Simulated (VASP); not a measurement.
# HgSe (F-43m) in VASP: vibrations by perturbation theory with PBEsol

Aim: the vibrations by perturbation theory of HgSe with PBEsol.

Program: VASP 6.6.1. These are calculated values, not measurements. Logs are shortened: lines on timing, memory, paths and dates and some standing lists are left out, and cuts for length are marked.

## (1) The cell of the first run

The structure is cubic, space group F-43m (No. 216). Conventional cell: a = 6.133 Å, b = 6.133 Å, c = 6.133 Å, α = 90.00°, β = 90.00°, γ = 90.00°. Hg (site symmetry -43m) has 4 Se at 2.66 Å within 3.5 Å. Se (site symmetry -43m) has 4 Hg at 2.66 Å within 3.5 Å.

## (2) Vibrations by perturbation theory, PBEsol (28.83 Å³/atom)

Contents of INCAR:

```
ALGO     = Normal         # electronic algorithm
EDIFF    = 1E-8           # SCF threshold, eV
ENCUT    = 500            # plane-wave cutoff, eV
GGA      = PS             # functional
GGA_COMPAT= F            
IBRION   = 8              # ionic algorithm
ISIF     = 2              # what is computed and relaxed
ISMEAR   = 1              # smearing method
LASPH    = T              # aspherical terms in the spheres
LCHARG   = F              # write CHGCAR
LREAL    = F              # projectors in reciprocal space
LWAVE    = F              # write WAVECAR
NBANDS   = 16             # bands
NELM     = 120            # most SCF steps
NSW      = 1              # ionic steps
PREC     = Accurate       # precision mode
SIGMA    = 0.2            # smearing width, eV
```

Contents of KPOINTS:

```
k-points
0
Gamma
  12 12 12
```

Contents of POSCAR:

```
HgSe
1.0
    0.0000000000      3.0663732081      3.0663732081
    3.0663732081      0.0000000000      3.0663732081
    3.0663732081      3.0663732081      0.0000000000
Hg Se
1 1
Direct
    0.0000000000      0.0000000000      0.0000000000
    0.2500000000      0.2500000000      0.2500000000
```

Potentials or basis: VASP PAW PBE potentials, release 64 (Hg, Se).

On the command line:

```console
> cat potpaw_PBE.64/Hg/POTCAR potpaw_PBE.64/Se/POTCAR > POTCAR
> mpirun -np 1 vasp_std > vasp.out
```

OUTCAR:

```text
EDIFF = 1E-8
   ENCUT = 500
   GGA = PS
   IBRION = 8
   ISIF = 2
   ISMEAR = 1
   LASPH = T
   LREAL = F
   NELM = 120
   NSW = 1
   PREC = Accurate

 ion  position               nearest neighbor table
   1  0.000  0.000  0.000-   2 2.66   2 2.66   2 2.66   2 2.66
   2  0.250  0.250  0.250-   1 2.66   1 2.66   1 2.66   1 2.66

  LATTYP: Found a face centered cubic cell.
 ALAT       =     6.1327464162

  Lattice vectors:

 A1 = (   0.0000000000,   3.0663732081,   3.0663732081)
 A2 = (   3.0663732081,   0.0000000000,   3.0663732081)
 A3 = (   3.0663732081,   3.0663732081,   0.0000000000)

Analysis of symmetry for initial positions (statically):
=====================================================================
 Subroutine PRICEL returns:
 Original cell was already a primitive cell.

 Routine SETGRP: Setting up the symmetry group for a
 face centered cubic supercell.

 Subroutine GETGRP returns: Found 24 space group operations
 (whereof 24 operations were pure point group operations)
 out of a pool of 48 trial point group operations.

The static configuration has the point symmetry T_d .

Analysis of symmetry for dynamics (positions and initial velocities):
=====================================================================
 Subroutine PRICEL returns:
 Original cell was already a primitive cell.

 Routine SETGRP: Setting up the symmetry group for a
 face centered cubic supercell.

 Subroutine GETGRP returns: Found 24 space group operations
 (whereof 24 operations were pure point group operations)
 out of a pool of 48 trial point group operations.

The dynamic configuration has the point symmetry T_d .

 Subroutine INISYM returns: Found 24 space group operations
 (whereof 24 operations are pure point group operations),
 and found     1 'primitive' translations

----------------------------------------------------------------------------------------

                                     Primitive cell

  volume of cell :      57.6640

  direct lattice vectors                    reciprocal lattice vectors
     0.000000000  3.066373208  3.066373208    -0.163059082  0.163059082  0.163059082
     3.066373208  0.000000000  3.066373208     0.163059082 -0.163059082  0.163059082
     3.066373208  3.066373208  0.000000000     0.163059082  0.163059082 -0.163059082

  length of vectors
     4.336506578  4.336506578  4.336506578     0.282426614  0.282426614  0.282426614

  position of ions in fractional coordinates (direct lattice)
     0.000000000  0.000000000  0.000000000
     0.250000000  0.250000000  0.250000000

  ion indices of the primitive-cell ions
   primitive index   ion index
                 1           1
                 2           2

----------------------------------------------------------------------------------------

 KPOINTS: k-points

Automatic generation of k-mesh.
 Grid dimensions read from file:
 generate k-points for:   12   12   12

 Generating k-lattice:

  Cartesian coordinates                     Fractional coordinates (reciprocal lattice)
    -0.013588257  0.013588257  0.013588257     0.083333333  0.000000000  0.000000000
     0.013588257 -0.013588257  0.013588257     0.000000000  0.083333333  0.000000000
     0.013588257  0.013588257 -0.013588257     0.000000000  0.000000000  0.083333333

  Length of vectors
     0.023535551  0.023535551  0.023535551

  Shift w.r.t. Gamma in fractional coordinates (k-lattice)
     0.000000000  0.000000000  0.000000000

 Subroutine IBZKPT returns following result:
[... 67 lines left out ...]
   IMIX   =      4    mixing-type and parameters
     AMIX     =   0.40;   BMIX     =  1.00
     AMIX_MAG =   1.60;   BMIX_MAG =  1.00
  volume/ion in A,a.u.               =      28.83       194.57
  Fermi-wavevector in a.u.,A,eV,Ry     =   1.110531  2.098599 16.779779  1.233279
  Thomas-Fermi vector in A             =   2.247084
   LORBIT       =      0    0 simple, 1 ext, 2 COOP (PROOUT), +10 PAW based schemes
   GGA     = PS    functional components
   LHFCALC =     F    Hartree Fock is set to
   AEXX    =    0.0000 exact exchange contribution
   IVDW    =     0    specifies the selected vdW correction
   LEPSILON=     F    determine dielectric tensor
   LRPA    =     F    only Hartree local field effects (RPA)
 non-spin polarized calculation
 Methfessel and Paxton  Order N= 1 SIGMA  =   0.20
  energy-cutoff  :      500.00
  volume of cell :       57.66
 maximum number of plane-waves:      1484
   NGX = 15   NGY = 15   NGZ = 15

--------------------------------------- Ionic step        1  -------------------------------------------

 number of electron      18.0000001 magnetization

 Free energy of the ion-electron system (eV)
  ---------------------------------------------------
  ext. energy  EPLUGINS =         0.00000000
  ---------------------------------------------------
  free energy    TOTEN  =        -4.81005794 eV

  energy without entropy =       -4.81082639  energy(sigma->0) =       -4.81031409

 E-fermi :   1.4228     XC(G=0):  -9.1400

 val. band max:        1.3743502392   @ k =   0.0000   0.0000   0.0000
 cond. band min:       1.7005821714   @ k =   0.0833   0.0000   0.0000
 fundamental gap:      0.3262319322
 Fermi energy:         1.4227537681

 k-point     1 :       0.0000    0.0000    0.0000
  band No.  band energies     occupation
      1     -11.9447      2.00000
      2      -5.6518      2.00000
      3      -5.6518      2.00000
      4      -5.6518      2.00000
      5      -4.9416      2.00000
      6      -4.9416      2.00000
[... 433 lines left out ...]
      3      -5.4205      2.00000
      4      -4.9645      2.00000
      5      -4.9132      2.00000
      6      -4.6423      2.00000
[... 8 lines left out ...]
     15      12.3423      0.00000
     16      12.5348      0.00000

 [... further k-points ...]
[... 5 lines left out ...]
  --------------------------------------------------------------------------------------
  -------------------------------------------------------------------------------------
  Total        0.1075257      0.1075257      0.1075257      0.0000000      0.0000000     -0.0000000
  in kB        2.9875669      2.9875669      2.9875669      0.0000000      0.0000000     -0.0000000
  external PRESSURE =       2.9875669 kB  Pullay stress =       0.0000000 kB

 VOLUME and BASIS-vectors are now :
 -----------------------------------------------------------------------------
  energy-cutoff  :      500.00
  volume of cell :       57.66
      direct lattice vectors                 reciprocal lattice vectors
     0.000000000  3.066373208  3.066373208    -0.163059082  0.163059082  0.163059082
     3.066373208  0.000000000  3.066373208     0.163059082 -0.163059082  0.163059082
     3.066373208  3.066373208  0.000000000     0.163059082  0.163059082 -0.163059082

 POSITION                                       TOTAL-FORCE (eV/Angst)
 -----------------------------------------------------------------------------------
      0.00000      0.00000      0.00000         0.000000      0.000000      0.000000
      1.53319      1.53319      1.53319        -0.000000     -0.000000     -0.000000
 -----------------------------------------------------------------------------------
    total drift:                               -0.000000     -0.000000     -0.000000

  FREE ENERGIE OF THE ION-ELECTRON SYSTEM (eV)
  ---------------------------------------------------
  free  energy   TOTEN  =        -4.8100579416 eV

  energy  without entropy=       -4.8108263939  energy(sigma->0) =       -4.81031409

[... ionic steps 2 to 3 ...]

--------------------------------------- Ionic step        4  -------------------------------------------

------------------------ aborting loop because EDIFF is reached ----------------------------------------

[... ionic steps 5 to 6 ...]

--------------------------------------- Ionic step        7  -------------------------------------------

 Free energy of the ion-electron system (eV)
  ---------------------------------------------------
  ---------------------------------------------------
  free energy    TOTEN  =        -0.08299736 eV

  energy without entropy =       -0.08299736

------------------------ aborting loop because EDIFF is reached ----------------------------------------

 INTERNAL STRAIN TENSOR  FOR ION    2  DIRECTION 1   (eV/Angst):
 -----------------------------------------------------------------------------
     0.00777  0.00000  0.00000
     0.00000  0.00070 -4.88713
     0.00000 -4.88713  0.00070

 INTERNAL STRAIN TENSOR FOR ION    2 for displacements in x,y,z  (eV/Angst):
          X           Y           Z          XY          YZ          ZX
  --------------------------------------------------------------------------------
  x     0.00000     0.00000    -0.00000     0.00000    -4.88713     0.00000
  y     0.00000     0.00000    -0.00000     0.00000     0.00000    -4.88713
  z     0.00000    -0.00000     0.00000    -4.88713     0.00000     0.00000

 SECOND DERIVATIVES (NOT SYMMETRIZED)
 ------------------------------------
               1X          1Y          1Z          2X          2Y          2Z
  1X    -3.372625    0.000000    0.000000    3.372625    0.000000    0.000000
  1Y     0.000000   -3.372625    0.000000    0.000000    3.372625    0.000000
  1Z     0.000000    0.000000   -3.372625    0.000000    0.000000    3.372625
  2X     3.377140    0.000000    0.000000   -3.377140    0.000000    0.000000
  2Y     0.000000    3.377140    0.000000    0.000000   -3.377140    0.000000
  2Z     0.000000    0.000000    3.377140    0.000000    0.000000   -3.377140

 Eigenvectors and eigenvalues of the dynamical matrix
 ----------------------------------------------------

   1 f  =    3.816057 THz    23.976990 2PiTHz  127.289944 cm-1    15.781935 meV
             X         Y         Z           dx          dy          dz
      0.000000  0.000000  0.000000     0.000000    0.000000   -0.531209
      1.533187  1.533187  1.533187     0.000000    0.000000    0.847241
[... 21 lines left out ...]
   6 f/i=    0.001149 THz     0.007218 2PiTHz    0.038317 cm-1     0.004751 meV
             X         Y         Z           dx          dy          dz
      0.000000  0.000000  0.000000     0.126247   -0.786419   -0.288833
      1.533187  1.533187  1.533187     0.079155   -0.493074   -0.181095

--------------------------------------------------------------------------------------------------------

 ELASTIC MODULI CONTR FROM IONIC RELAXATION (kBar)
 Direction    XX          YY          ZZ          XY          YZ          ZX
 --------------------------------------------------------------------------------
 XX          -0.0000      0.0000      0.0000      0.0000      0.0000      0.0000
 YY           0.0000     -0.0000      0.0000     -0.0000      0.0000      0.0000
 ZZ           0.0000      0.0000     -0.0000      0.0000     -0.0000     -0.0000
 XY           0.0000     -0.0000      0.0000   -203.0532      0.0000      0.0000
 YZ           0.0000      0.0000     -0.0000      0.0000   -203.0532      0.0000
 ZX           0.0000      0.0000     -0.0000      0.0000      0.0000   -203.0532
 --------------------------------------------------------------------------------
```

Wall time 6 min (1 thread of Intel Xeon Platinum 8259CL at 2.50GHz (Skylake/Cascade Lake), shared host); peak memory 0.61 GiB.

What came out:

| Quantity | Value |
| --- | --- |
| Highest phonon frequency at Γ, LO-TO splitting left out | 127 cm⁻¹ |

Phonon frequencies in cm⁻¹ (negative: imaginary):
| q point | frequencies |
| --- | --- |
| (0.000, 0.000, 0.000) | 0 0 0 127 127 127 |

Caveat: the PAW data sets were made with another functional, which shifts forces and pressure a little; spin-orbit coupling is left out, which moves the levels of the heavy elements.
